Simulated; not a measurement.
Input and command of a calculation (plane waves; scalar-relativistic PAW potentials unless the input names others):

```yaml
crystal:
  lattice:
    - [0.0, 5.6891736714, 5.6891736714]
    - [5.6891736714, 0.0, 5.6891736714]
    - [5.6891736714, 5.6891736714, 0.0]
  atoms:
    - { symbol: Cs, position: [0.75, 0.75, 0.75] }
    - { symbol: Cs, position: [0.25, 0.25, 0.25] }
    - { symbol: Ag, position: [0.5, 0.5, 0.5] }
    - { symbol: Sb, position: [0.0, 0.0, 0.0] }
    - { symbol: Br, position: [0.7687604111, 0.2312395889, 0.2663940791] }
    - { symbol: Br, position: [0.248816834, 0.248816834, 0.751183166] }
    - { symbol: Br, position: [0.2312395889, 0.7687604111, 0.7336059209] }
    - { symbol: Br, position: [0.2663940791, 0.7336059209, 0.2312395889] }
    - { symbol: Br, position: [0.7336059209, 0.2663940791, 0.7687604111] }
    - { symbol: Br, position: [0.751183166, 0.751183166, 0.248816834] }
basis:
  ecutwfc: "400 K"
kpoints:
  mp_grid: { grid: [4, 4, 4] }
hamiltonian:
  xc: pbe
scf:
  occupations: { method: gaussian, width: 0.05 }
  max_iter: 80
output:
  forces: true
  eigenvalues: true
  stress: true
```

```bash
dft run input.yaml --threads 2 --pin off --max-ram 5120MiB --backend cpu --events-out ev --progress --plain --runs-dir out
```

**Question.** Will this input run?

**Answer.** The program refuses it, because of a cutoff in the wrong unit (basis.ecutwfc: 420 → "400 K"). With the sound run's settings it is accepted.

Abridged log:
```
Error: inconsistent input (basis.ecutwfc, kpoints): the smallest per-k basis holds n_pw = 0 plane waves (k-point 1, counted from 0 among those solved) but the deck needs at least 48 band(s) per channel, and no run solves more bands than the smallest per-k basis has plane waves; raise basis.ecutwfc until the smallest per-k basis, which caps the automatic band count, holds at least 48 plane waves
```